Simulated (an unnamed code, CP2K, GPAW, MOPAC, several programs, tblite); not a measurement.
# AgCNO (P2_1/m) from semi-empirical methods to plane-wave DFT

AgCNO (started from an entry of an open crystallographic database), relaxed with r2SCAN+rVV10 in the unnamed code, was computed with several methods. It is monoclinic, P2_1/m (No. 11); conventional cell a = 3.275 Å, b = 6.115 Å, c = 5.604 Å, β = 93.5°, 14.00 Å³ an atom. Around Ag lie 2 N at 2.12 Å; around C lie 1 O at 1.19 Å and 1 N at 1.20 Å; around N lie 1 C at 1.20 Å and 2 Ag at 2.12 Å; around O lie 1 C at 1.19 Å. The values are computed, spin-unpolarised, and not measurements.

```
CELL_PARAMETERS angstrom
3.27308 0.00000 -0.10021
0.00000 6.11519 0.00000
-0.17164 0.00000 5.60144
ATOMIC_POSITIONS crystal
Ag 0.00000 0.00000 0.00000
Ag 0.00000 0.50000 0.00000
C 0.31873 0.75000 0.57601
C 0.68127 0.25000 0.42399
N 0.20423 0.75000 0.77510
N 0.79577 0.25000 0.22490
O 0.44066 0.75000 0.38067
O 0.55934 0.25000 0.61933
```

Gaps and times are for a single point on this cell; volume and bulk modulus come from each method's own relaxation or energy curve at fixed shape, which is too stiff where a cell has free coordinates or axes. Times are rough, from shared hosts (Arm Neoverse V2), and each method has its own mesh and cell size. A double dagger marks a value from a curve with shape and coordinates held. PM6 (MOPAC): levels, charges or heat of formation failed a check of plausibility, so no values are given. PM6 (MOPAC), PM7 (MOPAC), GFN1-xTB (tblite), GFN2-xTB (tblite) treat a cluster of cells at its zone centre, which samples few k points: where these miss a band edge, the gap comes out too large for that reason alone. Gaps from k meshes are read at a limited set of points (mesh, symmetry points, PBE's band edges), so each method's own least gap may be somewhat smaller. xTB and the PM methods were fitted mostly to molecules, and can miss a solid's gap by electronvolts. Minimal bases can be far off for gaps. Curves at held shape can't give the bulk modulus of a layered or molecular crystal, so none is listed. GLLB-SC's gap includes the derivative discontinuity. d marks a direct gap, i an indirect one (no mark: not told apart), a dash a value that wasn't computed or didn't pass its checks.

```
                          method              kind  gap (eV)  own volume (Å³/atom)  bulk modulus (GPa)  atoms computed  processor time
light PBE (260 eV, its own mesh)  light plane-wave    3.01 i                     –                   –               8           2.6 s
               GFN1-xTB (tblite)     tight binding      3.02                13.60‡                   –              96
               GFN2-xTB (tblite)     tight binding      2.49                13.56‡                   –              96
                  PBE/SZV (CP2K)       small basis    3.47 i                     –                   –               8
                             PBE         semilocal    3.08 i                     –                   –               8            20 s
                     PM7 (MOPAC)    semi-empirical      4.39                14.45‡                   –              96
                          r2SCAN         semilocal    3.36 i                     –                   –               8            51 s
                 PBE/DZVP (CP2K)       small basis    3.16 i                14.69‡                   –               8
                     PM6 (MOPAC)    semi-empirical         –                     –                   –              96
                  GLLB-SC (GPAW)   model potential      4.59                     –                   –               8
```

Against r2SCAN (3.36 eV) the nearest gap at the points sampled is that of PBE/SZV (CP2K) (+0.11 eV) and the farthest that of GLLB-SC (GPAW) (+1.23 eV). r2SCAN is only a yardstick of convenience: semilocal gaps usually lie below measured ones, which GLLB-SC and hybrids aim to mend.

The runs are scalar-relativistic, without spin-orbit coupling.
